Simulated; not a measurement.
Input and command of a calculation (plane waves; scalar-relativistic PAW potentials unless the input names others):

```yaml
crystal:
  lattice:
    - [2.8618444457, 0.0, 0.0]
    - [-0.9539481486, 2.698172819, 0.0]
    - [0.0, 0.0, 24.3467448203]
  atoms:
    - { symbol: Ta, position: [0.5, 0.5, 0.3080493945] }
    - { symbol: Ta, position: [0.0, 0.0, 0.4040246973] }
    - { symbol: Ta, position: [0.5, 0.5, 0.5] }
    - { symbol: Ta, position: [0.0, 0.0, 0.5959753027] }
    - { symbol: Ta, position: [0.5, 0.5, 0.6919506055] }
basis:
  ecutwfc: 500
kpoints:
  mp_grid: { grid: [13, 13, 1] }
hamiltonian:
  xc: r2scan
scf:
  occupations: { method: gaussian, width: 0.1 }
  conv_thr: 0.3
  max_iter: 60
output:
  forces: true
  eigenvalues: true
  stress: true
efield:
  axis: 3
  dipole_correction: true
  ramp_width: 0.04
```

```bash
dft run input.yaml --threads 1 --pin off --max-ram 2560MiB --backend cpu --events-out ev --progress --plain --runs-dir out
```

**Question.** Will this input run?

**Answer.** The program refuses it, because of a keyword of another program (scf.conv_thr: not typed → 0.3). Without that key it is accepted.

Abridged log:
```
Error: YAML parse error: error: line 20 column 3: unknown field `conv_thr`, expected one of max_iter, algorithm, n_extra_bands, self_checks, convergence, lower_state_search, omitted_lower_state_checks, lower_solution_reach, mixing, occupations, eigensolver, initial_density, exx
  --> <input>:20:3
   |
18 | scf:
19 |   occupations: { method: gaussian, width: 0.1 }
20 |   conv_thr: 0.3
   |   ^ unknown field `conv_thr`, expected one of max_iter, algorithm, n_extra_bands, self_checks, convergence, lower_state_search, omitted_lower_state_checks, lower_solution_reach, mixing, occupations, eigensolver, initial_density, exx
21 |   max_iter: 60
22 | output:
   |
```